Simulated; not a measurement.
Cs₃Bi₂Br₉ (space group P-3m1) relaxed with several functionals (plane waves to 420 eV, scalar-relativistic PAW, no spin-orbit coupling, symmetry kept). The database cell has 38.79 Å³/atom; its temperature or method isn't stated, so the comparison with it is no error of the functional. No moments.

```csv
functional,conventional cell,V (Å³/atom),against the database cell (%),gap on mesh (eV),largest moment (μB)
PBE,"a = 8.207 Å, b = 8.207 Å, c = 10.118 Å, α = 90.00°, β = 90.00°, γ = 120.00°",42.16,8.7,2.61,0.00
LDA,"a = 7.689 Å, b = 7.689 Å, c = 9.584 Å, α = 90.00°, β = 90.00°, γ = 120.00°",35.05,-9.6,2.23,0.00
PBE+D3(BJ),"a = 7.972 Å, b = 7.972 Å, c = 9.877 Å, α = 90.00°, β = 90.00°, γ = 120.00°",38.83,0.1,2.48,0.00
```

Cost: 3 runs of about 10 core-minutes in all, on Arm Neoverse V1 (shared hosts).